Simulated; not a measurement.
How much do the gradients of CaB₂H₈ depend on the method?

Cell: a Materials Project structure (computed, not necessarily an observed phase), taken as it stands.

Space group P-4 (No. 81); a = 6.9926, c = 4.3505 Å.

| site | Wyckoff | site symmetry | x | y | z |
| --- | --- | --- | --- | --- | --- |
| Ca | 2g | 2.. | 0.5000 | 0.0000 | 0.2471 |
| B | 4h | 1 | 0.2001 | 0.3149 | 0.2528 |
| H7 | 4h | 1 | 0.3745 | 0.3024 | 0.2400 |
| H11 | 4h | 1 | 0.1380 | 0.2383 | 0.4851 |
| H15 | 4h | 1 | 0.1708 | 0.4884 | 0.2546 |
| H19 | 4h | 1 | 0.1251 | 0.2376 | 0.0311 |

One atom of each set is listed.

First run. Method: Kohn–Sham DFT, PBE, plane waves and PAW, scalar-relativistic, 420 eV cutoff, Γ-centred 4×4×7 k-points, Fermi–Dirac smearing 0.02 eV.

```
site  V_zz (10²¹ V/m²)     η
  Ca              1.28  0.04
   B              0.21  0.30
  H7              1.85  0.11
 H11              1.76  0.14
 H15              1.67  0.15
 H19              1.76  0.14
```

Second run. The same atoms and settings, except that the gradients are read without the response of the frozen cores to their surroundings (frozen_core: stored), which the first run includes.

(1) What does the second run give?

Answers

(1) 

```csv
site,V_zz,η,change of V_zz
Ca,1.27,0.07,-0.01
B,0.22,0.29,+0.01
H7,1.85,0.11,0.00
H11,1.76,0.14,0.00
H15,1.67,0.15,0.00
H19,1.76,0.14,0.00
```

No V_zz moves by more than 0.02. In per cent, |V_zz| changes by -1 on Ca, 0 on H (all sites that start above 0.5).

The lattice is static: at room temperature BH₄ may turn and average the couplings of its hydrogen.

Time and hardware: of two timed runs behind this (inputs of 22 atoms), the shorter needed 25 s of wall time and the longer 29 s, on one thread of Arm Neoverse V1 or Arm Neoverse V2. Launch command: `dft run input.yaml --threads 1 --pin off --max-ram 2560MiB --backend cpu --events-out ev --progress --plain --runs-dir out`. The hosts were shared, so the times are rough. The program was a development build.
